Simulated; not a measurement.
# EuO: the effect of functional

The system is EuO.

```
Eu O
1.0
     0.00000    2.51945    2.51945
     2.51945    0.00000    2.51945
     2.51945    2.51945    0.00000
Eu O
1 1
Direct
  0.00000 0.00000 0.00000
  0.50000 0.50000 0.50000
```

The cell isn't the ideal one: volume scaled by 0.94.

Alike in all runs:

| Item | Value |
| --- | --- |
| Program | unnamed code |
| Task | single point |
| Potentials or basis | all-electron LAPW, scalar-relativistic |
| Cutoff | 303 eV (chosen from the basis error) |
| Basis error allowed | 0.001 eV/atom |
| k mesh | 9 × 9 × 9 |
| Occupations | fermi-dirac, width 0.05 eV |
| Spin | collinear spin, ferromagnetic start |
| Starting moments | [7.0, 0.0] μB |

```tsv
functional	pressure (GPa)	moment (μB)
LDA	-8.5	6.87
PBEsol	-4.2	6.93
r2SCAN	?	?
```

Problem. What does the run with functional r2SCAN give?

Solution. Pressure 0.7 GPa; moment 6.98 μB.

Caveats: an open f shell can end in a state above the lowest; a cell with one magnetic atom can't hold antiferromagnetic order, which such compounds often take.

Runs at the PBE level aren't shown here.

Wall time of the runs with 2 atoms in the input: LDA single point, 6.3 s; PBEsol single point, 7 s; r2SCAN single point, 11 s. They ran on 2 threads of AMD EPYC 9R45 (Zen 5). This isn't a like-for-like benchmark. The hosts were shared, so the times are rough. The program was a development build.
